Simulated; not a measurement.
# ZnSb: the band gap up the ladder of functionals

The task here is to estimate one member of a computed series from the others.

Code: an electronic-structure code. PAW datasets, plane waves. The values are computed, spin-unpolarised, and not measurements.

## Starting point

The cell was relaxed beforehand with r2SCAN.

The symmetry is Pbca (No. 61, orthorhombic); a = 6.224 Å, b = 7.726 Å, c = 8.138 Å in the conventional setting, 24.46 Å³ an atom. Around Zn lie 1 Zn at 2.66 Å and 4 Sb at 2.66–2.86 Å; around Sb lie 4 Zn at 2.66–2.86 Å and 1 Sb at 2.81 Å.

As a file:

```xyz
16
Lattice="6.2236 0.0000 0.0000 0.0000 7.7261 0.0000 0.0000 0.0000 8.1382" Properties=species:S:1:pos:R:3 pbc="T T T"
Zn    2.8835    0.8041    7.1062
Zn    5.9953    3.0589    1.0320
Zn    3.3401    4.6672    5.1011
Zn    0.2283    6.9220    3.0371
Zn    3.3401    6.9220    1.0320
Zn    0.2283    4.6672    7.1062
Zn    2.8835    3.0589    3.0371
Zn    5.9953    0.8041    5.1011
Sb    0.8804    0.6431    0.8839
Sb    3.9922    3.2200    7.2543
Sb    5.3432    4.5061    3.1852
Sb    2.2314    7.0831    4.9530
Sb    5.3432    7.0831    7.2543
Sb    2.2314    4.5061    0.8839
Sb    0.8804    3.2200    4.9530
Sb    3.9922    0.6431    3.1852
```

Set-up of the first run:

File input.yaml:

```yaml
crystal:
  lattice:
    - [6.223592815, 0.0, 0.0]
    - [0.0, 7.7261412279, 0.0]
    - [0.0, 0.0, 8.1382044953]
  atoms:
    - { symbol: Zn, position: [0.4633218034, 0.104078079, 0.8731892843] }
    - { symbol: Zn, position: [0.9633218034, 0.395921921, 0.1268107157] }
    - { symbol: Zn, position: [0.5366781966, 0.604078079, 0.6268107157] }
    - { symbol: Zn, position: [0.0366781966, 0.895921921, 0.3731892843] }
    - { symbol: Zn, position: [0.5366781966, 0.895921921, 0.1268107157] }
    - { symbol: Zn, position: [0.0366781966, 0.604078079, 0.8731892843] }
    - { symbol: Zn, position: [0.4633218034, 0.395921921, 0.3731892843] }
    - { symbol: Zn, position: [0.9633218034, 0.104078079, 0.6268107157] }
    - { symbol: Sb, position: [0.1414647539, 0.0832341384, 0.1086098111] }
    - { symbol: Sb, position: [0.6414647539, 0.4167658616, 0.8913901889] }
    - { symbol: Sb, position: [0.8585352461, 0.5832341384, 0.3913901889] }
    - { symbol: Sb, position: [0.3585352461, 0.9167658616, 0.6086098111] }
    - { symbol: Sb, position: [0.8585352461, 0.9167658616, 0.8913901889] }
    - { symbol: Sb, position: [0.3585352461, 0.5832341384, 0.1086098111] }
    - { symbol: Sb, position: [0.1414647539, 0.4167658616, 0.6086098111] }
    - { symbol: Sb, position: [0.6414647539, 0.0832341384, 0.3913901889] }
kpoints:
  mp_grid: { grid: [4, 4, 4] }
  band_path:
    path:
      - [[0.0, 0.0, 0.0], [0.5, 0.0, 0.0], [0.5, 0.5, 0.0], [0.0, 0.5, 0.0], [0.0, 0.0, 0.0], [0.0, 0.0, 0.5], [0.5, 0.0, 0.5], [0.5, 0.5, 0.5], [0.0, 0.5, 0.5], [0.0, 0.0, 0.5]]
      - [[0.5, 0.0, 0.0], [0.5, 0.0, 0.5]]
      - [[0.0, 0.5, 0.0], [0.0, 0.5, 0.5]]
      - [[0.5, 0.5, 0.0], [0.5, 0.5, 0.5]]
    npoints: 10
hamiltonian:
  xc: pbe
scf:
  occupations: { method: fermi_dirac, width: 0.02 }
  n_extra_bands: 8
output:
  forces: true
  stress: true
  eigenvalues: true
```

Among the steps run: Band structure with PBE; r2SCAN at the same geometry; HSE06; Single point with PBE+SOC.

One of the session's tables, all rows but one given; the rest of the session is left out.

```
  level  gap (eV)
    PBE      0.07
 r2SCAN         ?
  HSE06      0.64
PBE+SOC      0.03
```

Q: Estimate the row for r2SCAN from the others.

As computed: gap (eV): 0.35. In the column «gap (eV)» it lies between PBE (0.07) and HSE06 (0.64).

Meshes: PBE 4×4×4, r2SCAN 4×4×4, HSE06 2×2×2, PBE+SOC 4×4×4

What this shows: PBE+SOC gives the least gap, 0.03 eV, and HSE06 the largest, 0.64 eV. Against HSE06, PBE is short by 0.57 eV, at 11 % of it, and r2SCAN 55 %.

Limits of these values: Warnings in the runs' records: stress scf threshold loose, stress exchange threshold loose.

Time and hardware: 4 timed runs behind this (inputs of 16 atoms) took 17 s to 2.1 min of wall time each, on one NVIDIA H100 GPU, with 2 threads of AMD EPYC 7R13 (Zen 3). For example: PBE band structure, 17 s; r2SCAN single point, 19 s; HSE06 single point, 2.1 min. The times give a sense of scale, and aren't a controlled comparison. The hosts were shared with other jobs. The program was a development build.
